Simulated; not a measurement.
**GaN with Ge replacing Ga: what each run costs**

GaN with Ge replacing Ga, cell charge +1. Cell: 32 atoms, space group P3m1, a = 6.360 Å, b = 6.360 Å, c = 10.332 Å, α = 90.00°, β = 90.00°, γ = 120.00°.

All runs are DFT with the program on 1 thread of AMD EPYC 7R43 64-Core Processor (Zen 3) (x86_64; 48 cores open to the job, memory cap 3.0 GiB, no GPU), a shared host.

Problem. Rank the runs by wall time, shortest first.
A. relaxation of the ions, PBE, 420 eV, 4×4×2 k-points, smearing 0.01 eV
B. single point at relaxed positions, r2SCAN, 500 eV, 4×4×2 k-points, smearing 0.01 eV
C. single point, PBE, 420 eV, 4×4×2 k-points, smearing 0.01 eV

Solution. C (83 s, 0.98 GiB), B (2.8 min, 1.6 GiB), A (4 min, 1.1 GiB).
